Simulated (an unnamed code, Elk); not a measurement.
## Do two all-electron codes agree on NbRu?

```
CELL_PARAMETERS angstrom
3.18400 0.00000 0.00000
0.00000 3.18400 0.00000
0.00000 0.00000 3.18400
ATOMIC_POSITIONS crystal
Nb 0.00000 0.00000 0.00000
Ru 0.50000 0.50000 0.50000
```

Atoms are numbered in the order listed.

The conventional cell has a = 3.184 Å, b = 3.184 Å, c = 3.184 Å, α = 90.00°, β = 90.00°, γ = 90.00°. Nb (atom 1) is surrounded by 8 Ru at 2.76 Å. Around Ru (atom 2) lie 8 Nb at 2.76 Å.

The cell is COD entry 1523398, as deposited and not checked against the literature; nothing was relaxed.

Spin polarisation is left out, and whether a magnetic state lies lower isn't shown here.

All numbers are computed: DFT, PBE, all-electron LAPW, scalar-relativistic (unnamed code); DFT, PBE, all-electron APW+lo, Dirac cores, scalar-relativistic bands (Elk 11.2.3 with local patches).

For LAPW: a Γ-centred 11×11×11 k mesh, Fermi–Dirac smearing of 0.03 eV, basis error target 0.25 meV/atom, no spin polarisation. Elk uses a Γ-centred 9×9×9 k mesh, Fermi–Dirac smearing of 0.0544 eV, R·Kmax = 8 on the mean sphere radius, lmax = 10.

Levels are in eV from the Fermi level of each run, named by the unnamed code's filling and matched by band index.

Q: Give the gap or its absence and band levels at some symmetry points as each program finds them.

A: Gap: none: with an odd electron count and no spin polarisation the bands can't all be full, a metal in this set-up (spin order or a larger cell could open a gap).
| quantity | unnamed code | Elk | difference |
| --- | --- | --- | --- |
| third level below zero at M (0.500, 0.500, 0.000) | -3.900 | -3.903 | -0.003 |
| highest filled level at M (0.500, 0.500, 0.000) | -0.262 | -0.260 | +0.002 |
| lowest empty level at M (0.500, 0.500, 0.000) | 0.083 | 0.077 | -0.006 |
| third empty level at M (0.500, 0.500, 0.000) | 1.035 | 1.028 | -0.007 |
| third level below zero at R (0.500, 0.500, 0.500) | -2.855 | -2.865 | -0.010 |
| highest filled level at R (0.500, 0.500, 0.500) | -0.186 | -0.190 | -0.004 |
| lowest empty level at R (0.500, 0.500, 0.500) | 3.311 | 3.308 | -0.003 |
| third empty level at R (0.500, 0.500, 0.500) | 7.003 | 7.150 | +0.147 |
| third level below zero at Γ (0.000, 0.000, 0.000) | -2.271 | -2.278 | -0.007 |
| lowest empty level at Γ (0.000, 0.000, 0.000) | 0.814 | 0.804 | -0.010 |
| third empty level at Γ (0.000, 0.000, 0.000) | 3.343 | 3.347 | +0.004 |

Q: How closely do the listed levels (all under 8 eV) agree, and where least?

A: On average within 19 meV; the largest difference is 147 meV, for the third empty level at R (0.500, 0.500, 0.500). Mesh, smearing or basis can differ between the runs, so the differences give a measure of numerical error and don't rank the programs.

Wall times with 2 atoms in the input: unnamed code, 25 s on one thread (processor not recorded). Some hosts were shared, so the times are rough. The unnamed code was a development build.
